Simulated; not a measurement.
EuF2: the effect of Hubbard term

Crystal: EuF2.

```
Eu F
1.0
     0.00000    2.89800    2.89800
     2.89800    0.00000    2.89800
     2.89800    2.89800    0.00000
Eu F
1 2
Direct
  0.00000 0.00000 0.00000
  0.75000 0.75000 0.75000
  0.25000 0.25000 0.25000
```

Alike in all runs:

| Quantity | Value |
| --- | --- |
| Program | unnamed code |
| Task | band structure |
| Functional | PBEsol |
| Potentials or basis | built-in PAW |
| Cutoff | 420 eV (not typed: the program's choice for these potentials) |
| k mesh | 8 × 8 × 8 |
| Occupations | fermi-dirac, width 0.05 eV |
| Spin | collinear spin, ferromagnetic start |
| Starting moments | [7.0, 0.0, 0.0] μB |
| Path | [["G", "X", "W", "K", "G", "L", "U", "W", "L", "K"], ["U", "X"]] |
| Points for each segment of the path | 14 |
| Hubbard projectors | ortho-atomic (the default) |
| Double counting | fll (the default) |

```csv
Hubbard term,gap on the mesh (eV),pressure (GPa)
none,none,-1.3
Eu f U = 1 eV,none,-1.0
Eu f U = 2 eV,0.42,-0.7
Eu f U = 3 eV,0.89,-0.5
Eu f U = 4 eV,1.36,-0.3
Eu f U = 5 eV,1.83,-0.1
Eu f U = 6 eV,2.30,0.0
Eu f U = 8 eV,?,?
```

**Question.** What does the run with Hubbard term Eu f U = 8 eV give?

**Answer.** gap on the mesh 3.22 eV; pressure 0.2 GPa.

Worked out: A parabola through the other rows of the pressure, of slope 0.0393 GPa per eV there, extrapolates to 0.2 GPa, against the run's 0.2.

Caveats: spin-orbit coupling is left out, which moves the levels of the heavy elements; a cell with one magnetic atom can't hold antiferromagnetic order, which such compounds often take; the PAW data sets come from PBE, with cores solved anew for the run's functional, which leaves a small shift of forces and pressure; the magnetic or orbital state may not be the lowest (some runs); without U or exact exchange the f levels are misplaced, which can close gaps and shift moments and volumes (some runs).

A gap of «none» marks a metal or a gap under the smearing width.

Wall time of the runs with 3 atoms in the input: PBEsol band structure, 5.9 s; PBEsol+U band structure (7 runs), 5.5 to 11 s each. They ran on 2 threads of Intel Xeon Platinum 8488C (Sapphire Rapids). Launch command: `dft run input.yaml --threads 2 --pin off --max-ram 5632MiB --backend cpu --events-out ev --progress --plain --runs-dir out`. The times give a sense of scale, and aren't a controlled comparison. The hosts were shared with other jobs. The program was a development build.
